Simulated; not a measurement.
Runs of the program on TlBr. Symmetry: Pm-3m, No. 221, cubic system. The conventional cell has a = 3.980 Å, b = 3.980 Å, c = 3.980 Å, α = 90.00°, β = 90.00°, γ = 90.00°. Tl (site symmetry m-3m) has 8 Br at 3.45 Å as nearest neighbours. Around Br (site symmetry m-3m) lie 8 Tl at 3.45 Å.

| task | level | potentials or basis | spin | k mesh | cutoff (eV) | smearing | basis error allowed | gap on the mesh (eV) | pressure (GPa) |
| --- | --- | --- | --- | --- | --- | --- | --- | --- | --- |
| single point | PBE | all-electron LAPW, scalar-relativistic | off | 7 × 7 × 7 | 136 | gaussian 0.018 eV | 0.001 eV/atom | 2.29 | 1.2 |
| band structure | LDA | all-electron LAPW, relativistic spinors | SOC, no magnetisation | 5 × 5 × 5 | 136 | fermi-dirac 0.05 eV | 0.001 eV/atom | - | (b) |
| phonons | LDA | all-electron LAPW, scalar-relativistic | off | 5 × 5 × 5 | 147 | fermi-dirac 0.05 eV | 0.001 eV/atom | (a) | - |
| Born charges and dielectric tensor | PBEsol | all-electron PAW datasets made for the crystal | off | 7 × 7 × 7 | 270 | fixed | - | 2.19 | - |
| band structure | BLYP | all-electron LAPW, scalar-relativistic | off | 7 × 7 × 7 | 136 | fermi-dirac 0.05 eV | 0.001 eV/atom | - | 3.5 |

Alike in all rows: cell as given.

Q: Estimate the missing entries.

A: (a) 2.43; (b) -2.9.

Caveats: spin-orbit coupling is left out, which as a rule narrows the gap of such compounds by several tenths of an eV (some runs); an odd mesh through Γ misses points on the zone boundary, where band edges often lie (some runs); some modes are imaginary (some runs); the program warned that the printed levels may be off, so bands, gaps and densities of states are rough (some runs); spin-orbit coupling is left out, which moves the levels of the heavy elements (some runs).

A k mesh can miss the band edges, and rows without SOC leave out spin-orbit coupling on Br, Tl.

The runs don't all hold the same shells in valence.

Run times: 5 timed runs behind this took 5.8 to 59 s of wall time each (median 16 s), on one thread of Arm Neoverse V1. Among them: PBE single point (2 atoms), 5.8 s; BLYP band structure (2 atoms), 9.8 s; LDA phonon run, 16 s; LDA band structure with spin-orbit coupling (2 atoms), 59 s. Launch command: `dft run input.yaml --threads 1 --pin off --max-ram 3072MiB --backend cpu --events-out ev --progress --plain --runs-dir out`. This isn't a like-for-like benchmark. The hosts were shared, and the program was a development build.
